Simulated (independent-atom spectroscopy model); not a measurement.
TaNbCu₆S₈: photoelectron survey

Material: TaNbCu₆S₈, density 4.452 g/cm³ (from a DFT-relaxed cell). Simulated without chemical shifts from Dirac-Slater cross sections, dipole angular factors and TPP-2M paths; analyser transmission is flat. The TPP-2M gap parameter is set to 0, which shortens the paths if the solid is an insulator. At this photon energy non-dipole terms are ignored and TPP-2M is extrapolated. Listed are full shells bound by more than 14 eV, with kinetic energy above 150 eV and area above 1 % of the strongest (a doublet is listed only if both partners pass the cuts on binding and kinetic energy, and then whole if its stronger partner passes 1 %); Auger lines and the 2s levels of N, O and F are left out, and shallow levels are bands in real solids.

Conditions: photon energy 5414.7 eV, 90° between source and analyser.

| binding energy (eV) | assignment | relative intensity |
| --- | --- | --- |
| 32.7 | Ta 5p3/2 | 1.3 |
| 42.2 | Ta 5p1/2 | 0.72 |
| 75.1 | Cu 3p3/2 | 4.6 |
| 77.3 | Cu 3p1/2 | 2.5 |
| 122.5 | Cu 3s | 7.9 |
| 162.5 | S 2p3/2 | 1.7 |
| 163.6 | S 2p1/2 | 0.89 |
| 226.4 | Ta 4d5/2 | 6.5 |
| 230.9 | S 2s | 10.1 |
| 237.9 | Ta 4d3/2 | 4.9 |
| 360.6 | Nb 3p3/2 | 4.4 |
| 376.1 | Nb 3p1/2 | 2.4 |
| 400.9 | Ta 4p3/2 | 8.5 |
| 463.4 | Ta 4p1/2 | 4.5 |
| 466.6 | Nb 3s | 3.7 |
| 563.4 | Ta 4s | 4.0 |
| 932.7 | Cu 2p3/2 | 33.4 |
| 952.3 | Cu 2p1/2 | 17.9 |
| 1096.7 | Cu 2s | 46.1 |
| 1735.0 | Ta 3d5/2 | 27.8 |
| 1793.0 | Ta 3d3/2 | 20.4 |
| 2194.0 | Ta 3p3/2 | 26.0 |
| 2371.0 | Nb 2p3/2 | 21.2 |
| 2465.0 | Nb 2p1/2 | 11.3 |
| 2469.0 | Ta 3p1/2 | 12.5 |
| 2472.0 | S 1s | 100.0 |
| 2698.0 | Nb 2s | 12.4 |
| 2708.0 | Ta 3s | 9.0 |
